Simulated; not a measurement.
## Notes on NbI$_{5}$

```xyz
12
Lattice="7.7098 0.0000 0.0000 -3.4252 9.9082 0.0000 -3.1253 -1.2021 6.2451" Properties=species:S:1:pos:R:3 pbc="T T T"
I    -0.2452    0.4293    5.4515
I     1.4045    8.2768    0.7936
I    -2.9547    3.2666    5.7573
I     4.1140    5.4395    0.4879
I    -1.8065    2.1093    1.9697
I     2.9658    6.5968    4.2754
Nb    0.6283    2.0934    0.6656
Nb    0.5310    6.6127    5.5795
I    -2.5863    9.1591    1.5508
I     3.7456   -0.4530    4.6943
I     1.9696    2.7783    2.8838
I    -0.8103    5.9278    3.3613
```

Method: r2SCAN, no spin polarisation; PAW, plane waves to 500 eV, 3×2×3 Γ-centred mesh, gaussian occupations (width 0.0177 eV), atoms fixed.

- Band edges: Within 0.7 eV of the edges, the states project mainly on I p (96 %) below the gap and on Nb d (64 %) and I p (34 %) above it.
- Stress: The pressure is -0.4 GPa (compression positive), so with the atoms held at these fractions the cell is close to zero pressure.
- Electronic structure: The gap on the k mesh is 0.92 eV; the mesh may miss the band edges, so the true gap of this level can be smaller.
- Formation energy: -0.54 eV an atom against the elements' usual phases (free molecules for gases, crystals otherwise, with no correction for O₂ or N₂), so it is bound against them; other compounds may still compete. Relaxing would lower it.
- Contacts: I–Nb at 2.68 Å: least valence density 0.50 e/Å³ and ELF 0.48 there. These are pseudo-fields; inside the PAW spheres they differ from the all-electron ones.

Origin: a database entry at a rescaled volume. Caveats: an odd or shifted mesh can miss the band edges, so this level's true gap may be smaller; no spin-orbit coupling, which can shift this gap by tenths of an eV.

The run behind this (12 atoms in its input) took 56 s of wall time on one thread (processor not recorded). Command: `dft run input.yaml --threads 1 --pin off --max-ram 2560MiB --backend cpu --events-out ev --progress --plain --runs-dir out`. The program was a development build.
